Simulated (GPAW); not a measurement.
# PtSeS (P3m1) in GPAW: a series of runs

The runs below take PtSeS through equation of state, with LDA, PBEsol.

All numbers are computed with GPAW 26.7.0; they aren't measurements. Logs are shortened: lines on timing, memory, paths and dates and some standing lists are left out, and cuts for length are marked. The log counts tension as positive stress, the text compression.

### Step 1. Starting point

The structure is trigonal, space group P3m1 (No. 156). Conventional cell: a = 3.682 Å, b = 3.682 Å, c = 5.426 Å, α = 90.00°, β = 90.00°, γ = 120.00°. Pt (site symmetry 3m) is surrounded by 3 S at 2.44 Å and 3 Se at 2.51 Å. Around Se (site symmetry 3m) lie 3 Pt at 2.51 Å. S (site symmetry 3m) is surrounded by 3 Pt at 2.44 Å.

The cell comes from a database or a generator and needn't be the stable form of this composition.

### Step 2. Equation of state, LDA

Input file run.py:

```python
from ase import Atoms
from ase.eos import EquationOfState
from ase.io import Trajectory
from ase.units import GPa
from gpaw import GPAW, PW

atoms = Atoms(['Pt', 'Se', 'S'],
              cell=[[3.6824833998, 0.0, 0.0],
                    [-1.8412416999, 3.1891241733, 0.0],
                    [0.0, 0.0, 5.42638]],
              scaled_positions=[[0.3333333333, 0.6666666667, 0.008069],
                                [0.0, 0.0, 0.76167],
                                [0.6666666667, 0.3333333333, 0.230261]],
              pbc=True)

traj = Trajectory('eos.traj', 'w')
volumes, energies = [], []
for x in [0.94, 0.96, 0.98, 1.0, 1.02, 1.04, 1.06]:
    a = atoms.copy()
    a.set_cell(atoms.cell * x**(1 / 3), scale_atoms=True)
    calc = GPAW(mode=PW(600),
                xc='LDA',
                kpts={'size': (7, 7, 4), 'gamma': True},
                occupations={'name': 'fermi-dirac', 'width': 0.05},
                nbands=26,
                convergence={'density': 1e-05, 'energy': 1e-05},
                maxiter=150,
                txt=f'eos-{x:.2f}.txt')
    a.calc = calc
    energies.append(a.get_potential_energy(force_consistent=True))
    volumes.append(a.get_volume())
    p = -a.get_stress()[:3].mean() / GPa
    calc.write(f'eos-{x:.2f}.gpw')
    traj.write(a)
    print(f'{x:.2f} {volumes[-1]:10.4f} A^3 {energies[-1]:14.6f} eV {p:9.3f} GPa', flush=True)

v0, e0, B = EquationOfState(volumes, energies, eos='birchmurnaghan').fit()
print(f'V0 = {v0:.4f} A^3, E0 = {e0:.6f} eV, B0 = {B / GPa:.2f} GPa')
```

Potentials or basis: the program's PAW data sets (release 1.2.1) made for this functional, pw.

Launch:

```
$ OMP_NUM_THREADS=1 python run.py
```

The log of the run:

```text
__  _  _
 | _ |_)|_||  |
 |__||  | ||/\| - 26.7.0

Input parameters:
  mode=PW(ecut=600.0),
  convergence={'density': 1e-05, 'energy': 1e-05},
  kpts=MonkhorstPack(size=(7, 7, 4), gamma=True),
  maxiter=150,
  nbands=26,
  occupations=Occupations(name='fermi-dirac', width=0.05),
  xc=XC(name='LDA')

Diagonalizing LCAO Hamiltonian
Converting LCAO to pw mode

       Se

            S
         Pt

Atoms  # Å, Bohr magnetons
|   | symbol |         x |        y |        z |    initial magnetic moments |
|---|--------|-----------|----------|----------|-----------------------------|
| 0 |     Pt | -0.000000 | 2.082681 | 0.042892 | ( 0.0000,  0.0000,  0.0000) |
| 1 |     Se |  0.000000 | 0.000000 | 4.048738 | ( 0.0000,  0.0000,  0.0000) |
| 2 |      S |  1.803655 | 1.041341 | 1.223977 | ( 0.0000,  0.0000,  0.0000) |

Unit cell  # Å
| periodic |         x |        y |        z |  lengths |     angles |
|----------|-----------|----------|----------|----------|------------|
|      yes |  3.607310 | 0.000000 | 0.000000 | 3.607310 |  90.000000 |
|      yes | -1.803655 | 3.124022 | 0.000000 | 3.607310 |  90.000000 |
|      yes |  0.000000 | 0.000000 | 5.315606 | 5.315606 | 120.000000 |

Number of symmetries: 6
Symmetry operations  # r_c * U_cc + t_c -> r_c
|   | kind |            matrix            |
|---|------|------------------------------|
| 0 |  σ   |  1, 1, 0,  0,-1, 0,  0, 0, 1 |
| 1 |  E   |  1, 0, 0,  0, 1, 0,  0, 0, 1 |
| 2 |  C3  |  0, 1, 0, -1,-1, 0,  0, 0, 1 |
| 3 |  σ   |  0,-1, 0, -1, 0, 0,  0, 0, 1 |
| 4 |  σ   | -1, 0, 0,  1, 1, 0,  0, 0, 1 |
| 5 |  C3  | -1,-1, 0,  1, 0, 0,  0, 0, 1 |

BZ-sampling:
  Number of BZ points: 196
  Number of IBZ points: 28

  Monkhorst-Pack size: [7, 7, 4]
  Monkhorst-Pack shift: [0.0, 0.0, 0.125]

K-points  # in reciprocal-cell coordinates
|     |                                coordinates |     weight |
|-----|--------------------------------------------|------------|
|   0 | (  0.00000000,   0.00000000,   0.00000000) | 0.00510204 |
|   1 | (  0.00000000,   0.00000000,   0.25000000) | 0.01020408 |
|   2 | (  0.00000000,   0.00000000,   0.50000000) | 0.00510204 |
|   3 | (  0.14285714,   0.00000000,  -0.25000000) | 0.03061224 |
|   4 | (  0.14285714,   0.00000000,   0.00000000) | 0.03061224 |
|   5 | (  0.14285714,   0.00000000,   0.25000000) | 0.03061224 |
|   6 | (  0.14285714,   0.00000000,   0.50000000) | 0.03061224 |
|   7 | (  0.28571429,  -0.14285714,   0.00000000) | 0.03061224 |
|   8 | (  0.28571429,  -0.14285714,   0.25000000) | 0.06122449 |
|   9 | (  0.28571429,  -0.14285714,   0.50000000) | 0.03061224 |
| ... |                                            |            |
|  27 | (  0.42857143,   0.42857143,   0.50000000) | 0.03061224 |

Plane wave coefficients: 2021
Cutoff: 600.0 eV

Spin-components: 1 (collinear spins)
Bands:           26
Projectors:      16
Spin-degeneracy: 2
Datatype:        complex128

Parallelization:
  kpt:    1
  domain: 1
  band:   1

Density:
  Valence electrons: 28.0
  Components: 1
  Grid points: [21 21 32]
  Charge: 0.0  # |e|

Potential:
  Grid points: [21 21 32]

species:
  Pt:
    name:    Platinum
    Z:       78.0
    valence: 16
    core:    62
    charge:  0.0  # [|e|]
    compensation charges:
      type: gauss
      rc: 0.41  # [Å]
      lmax: 2
    cutoffs:
      filter: 2.26  # [Å]
      core: 2.26  # [Å]
    projectors
    | kind |    occ | energy [eV] | rcut [Å] |
    |------|--------|-------------|----------|
    |   6s |  1.000 |      -5.930 |    1.307 |
    |   5p |  6.000 |     -56.318 |    1.371 |
    |   6p |  0.000 |      -0.962 |    1.371 |
    |   5d |  9.000 |      -6.387 |    1.307 |
    |    s |        |      21.281 |    1.307 |
    |    d |        |      20.825 |    1.307 |

    Using partial waves for Pt as LCAO basis

  Se:
    name:    Selenium
    Z:       34.0
    valence: 6
    core:    28
    charge:  0.0  # [|e|]
    compensation charges:
      type: gauss
      rc: 0.27  # [Å]
      lmax: 2
    cutoffs:
      filter: 1.77  # [Å]
      core: 2.67  # [Å]
    projectors
    | kind |    occ | energy [eV] | rcut [Å] |
    |------|--------|-------------|----------|
    |   4s |  2.000 |     -17.472 |    0.847 |
    |   4p |  4.000 |      -6.656 |    1.005 |
    |    s |        |       9.739 |    0.847 |
    |    p |        |      20.555 |    1.005 |
    |    d |        |       0.000 |    0.847 |

    Using partial waves for Se as LCAO basis

  S:
    name:    Sulfur
    Z:       16.0
    valence: 6
    core:    10
    charge:  0.0  # [|e|]
    compensation charges:
      type: gauss
      rc: 0.24  # [Å]
      lmax: 2
    cutoffs:
      filter: 1.77  # [Å]
      core: 1.66  # [Å]
    projectors
    | kind |    occ | energy [eV] | rcut [Å] |
    |------|--------|-------------|----------|
    |   3s |  2.000 |     -17.278 |    0.974 |
    |   3p |  4.000 |      -7.106 |    0.979 |
    |    s |        |       9.933 |    0.974 |
    |    p |        |      20.105 |    0.979 |
    |    d |        |       0.000 |    0.900 |

    Using partial waves for S as LCAO basis

Reference energy: -576938.506453  # eV

eigensolver:
  PPCG
  Converge bands: occupied
  niter=2

density mixing:
  MSR1-Mixer
  Pratt-step length: 0.05
  Maximum mixing coefficient: 0.75
  Old densities: 10
  SVD Regularization: 0.005
  Good broyden scale: 1.0
  Trust region scale: 1.0
  Backstep threshold: 4.0
  History deletion threshold: 6.0
  Fourier metric: weight=20.0, sigma=0.015

occupation numbers:
  Fermi-Dirac:
    width: 0.0500  # eV

poisson solver:
  ecut: 4800.0  # eV

xc functional:
  name: None

convergence criteria:
[... 6 lines left out ...]
|iter     | |      energy | eigst |  dens |
|---------|-|-------------|-------|-------|
|iter:   1| |  -19.212143 | +0.26 |       |
|iter:   2| |  -18.784224 | -1.78 | -1.09 |
|iter:   3| |  -17.994762 | -1.73 | -1.16 |
|iter:   4| |  -17.944615 | -3.02 | -1.60 |
|iter:   5| |  -17.925098 | -3.43 | -1.86 |
|iter:   6| |  -17.918794 | -3.87 | -2.20 |
|iter:   7| |  -17.918501 | -5.10 | -2.83 |
|iter:   8| |  -17.918484 | -5.64 | -3.29 |
|iter:   9| |  -17.918486c| -7.07 | -4.07 |
|iter:  10| |  -17.918486c| -7.54c| -4.73 |
|iter:  11| |  -17.918486c| -7.92c| -5.07c|

Converged in 11 steps
Energy contributions relative to reference atoms: (reference = -576938.506453)

Energy contributions:
  Kinetic:           6.363260
  Coulomb:          -8.000001
  Zero:             -0.462569
  External:          0.000000
  Xc:              -15.818889
  Entropy:          -0.000575
  Spinorbit:         0.000000
  ----------------------------
  Free energy:     -17.918773
  Extrapolated:    -17.918486

dipole moment: (-7.454187, -11.067711, -17.446500)  # |e|*Ang

Fermi level: 7.195
Eigenvalues  # (at kpt = [0.000, 0.000, 0.000])
| band index |      eig [eV] | occ [0-2] |
|------------|---------------|-----------|
|          0 |       -46.715 |     2.000 |
|        ... |               |           |
|          6 |         0.581 |     2.000 |
|          7 |         0.581 |     2.000 |
|          8 |         3.180 |     2.000 |
|          9 |         3.181 |     2.000 |
|         10 |         4.832 |     2.000 |
|         11 |         6.150 |     2.000 |
[... 8 lines left out ...]
|         20 |        18.611 |     0.000 |
|         21 |        19.511 |     0.000 |
|        ... |               |           |
|         25 |        20.048 |     0.000 |

Gap: 0.380 eV
Transition (v -> c):
  (s=0, k=0, n=13, [0.00, 0.00, 0.00]) -> (s=0, k=10, n=14, [0.29, 0.00, -0.25])
Direct/indirect transitions are different
Direct gap: 0.712 eV
Transition at: (s=0, k=10, n=13, [0.29, 0.00, -0.25])

Stress tensor  # eV/Ang^3
|         x |         y |         z |
|-----------|-----------|-----------|
| -0.000382 |  0.000000 | -0.000000 |
| -0.000000 | -0.000382 |  0.000000 |
| -0.000000 |  0.000000 |  0.008245 |

# Writing to eos-0.94.gpw (mode='')
```

eos-0.96.txt:

```text
SCF iterations
|iter     | |      energy | eigst |  dens |
|---------|-|-------------|-------|-------|
|iter:   1| |  -19.184437 | +0.25 |       |
|iter:   2| |  -18.752868 | -1.78 | -1.09 |
|iter:   3| |  -17.980358 | -1.73 | -1.16 |
|iter:   4| |  -17.931052 | -3.02 | -1.59 |
|iter:   5| |  -17.911756 | -3.43 | -1.85 |
[... 51 lines left out ...]
  (s=0, k=0, n=13, [0.00, 0.00, 0.00]) -> (s=0, k=10, n=14, [0.29, 0.00, -0.25])
Direct/indirect transitions are different
Direct gap: 0.699 eV
Transition at: (s=0, k=10, n=13, [0.29, 0.00, -0.25])

Stress tensor  # eV/Ang^3
|         x |        y |         z |
|-----------|----------|-----------|
|  0.018607 | 0.000000 | -0.000000 |
|  0.000000 | 0.018607 |  0.000000 |
| -0.000000 | 0.000000 |  0.020748 |

# Writing to eos-0.96.gpw (mode='')
```

Wall time 3.1 min (1 thread of Arm Neoverse V2, shared host); peak memory 0.29 GiB.

Results:

```
Equilibrium volume                        : 19.92 Å³/atom (rough: see the caveat)
Bulk modulus at fixed shape and positions : 137 GPa (rough)
```

Energy against volume, from the lowest point:
```
volume (Å³/atom)  energy (meV/atom)
          19.968               0.00
          20.393               4.55
          20.817              15.82
          21.242              33.03
          21.667              55.47
          22.092              82.52
          22.517             113.61
```

Caveat: the minimum lies near or beyond the end of the volumes run; the cell was scaled at fixed shape and fractional positions, which overstates the stiffness of a crystal with free parameters, most of all of layers and chains.

### Step 3. Equation of state, PBEsol

run.py: that of step 2 with these lines changed.

```diff
@@ -4,3 +4,5 @@
 from ase.units import GPa
-from gpaw import GPAW, PW
+from gpaw import GPAW, PW, setup_paths
+
+setup_paths.insert(0, '.')
 
@@ -21,3 +23,3 @@
     calc = GPAW(mode=PW(600),
-                xc='LDA',
+                xc='PBEsol',
                 kpts={'size': (7, 7, 4), 'gamma': True},
```

Potentials or basis: PAW data sets generated in the run's folder for this functional, pw.

Launch:

```
$ gpaw-setup -f PBEsol Pt S Se
$ OMP_NUM_THREADS=1 python run.py
```

It took 3.4 min on 1 thread of Arm Neoverse V2, shared host; peak memory 0.31 GiB.

Results (log left out):

```
Equilibrium volume                        : 20.36 Å³/atom
Bulk modulus at fixed shape and positions : 128 GPa
Pressure derivative of the bulk modulus   : 4.9
```

Energy against volume, from the lowest point:
| volume (Å³/atom) | energy (meV/atom) |
| --- | --- |
| 19.968 | 3.13 |
| 20.393 | 0.00 |
| 20.817 | 3.91 |
| 21.242 | 14.05 |
| 21.667 | 29.69 |
| 22.092 | 50.24 |
| 22.517 | 75.03 |

Caveat: the cell was scaled at fixed shape and fractional positions, which overstates the stiffness of a crystal with free parameters, most of all of layers and chains; this functional lacks dispersion, which binds the layers, so the pressure and a relaxed spacing across them are unreliable. The run has no spin-orbit coupling, so splittings on Pt are missing.
